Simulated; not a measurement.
EuCo2P2:

```
CELL_PARAMETERS angstrom
-1.89076 1.89076 5.43496
1.89076 -1.89076 5.43496
1.89076 1.89076 -5.43496
ATOMIC_POSITIONS crystal
Eu 0.00000 0.00000 0.00000
Co 0.25000 0.75000 0.50000
Co 0.75000 0.25000 0.50000
P 0.35210 0.35210 0.00000
P 0.64790 0.64790 0.00000
```

The cell is a database's computed one.

Base run:

| Property | Result |
| --- | --- |
| Program | unnamed code |
| Functional | PBE |
| Potentials or basis | built-in PAW |
| Cutoff | 420 eV (not typed: the program's choice for these potentials) |
| k mesh | 10 × 10 × 10 |
| Occupations | fermi-dirac, width 0.05 eV |
| Spin | no spin polarisation |

Its results: band gap on the k mesh none (metal or under the smearing width); pressure -3.7 GPa; largest force 1.024 eV/Å.

**Question.** The run is repeated on the same cell with these changes: k mesh from 10 × 10 × 10 to 7 × 7 × 7; spin from no spin polarisation to non-collinear spin, random start. What comes out?

**Answer.** Band gap on the k mesh none (metal or under the smearing width); pressure 1.4 GPa; net moment 7.84 μB per cell; largest force 0.631 eV/Å.

Several settings changed at once, so the effect can't be laid on one alone.

Caveats: without U or exact exchange the f levels are misplaced, which can close gaps and shift moments and volumes; forces of over 1 eV/Å show positions far from the minimum, so gaps and moduli don't describe the material at rest (some runs); spin-orbit coupling is left out, which moves the levels of the heavy elements (some runs).

Cost: of two timed runs behind this (PBE single point; inputs of 5 atoms), the shorter needed 21 s of wall time and the longer 7.2 min, on 2 threads of Arm Neoverse N1. Launch command: `dft run input.yaml --threads 2 --pin off --max-ram 5632MiB --backend cpu --events-out ev --progress --plain --runs-dir out`. The hosts were shared, and the program was a development build.
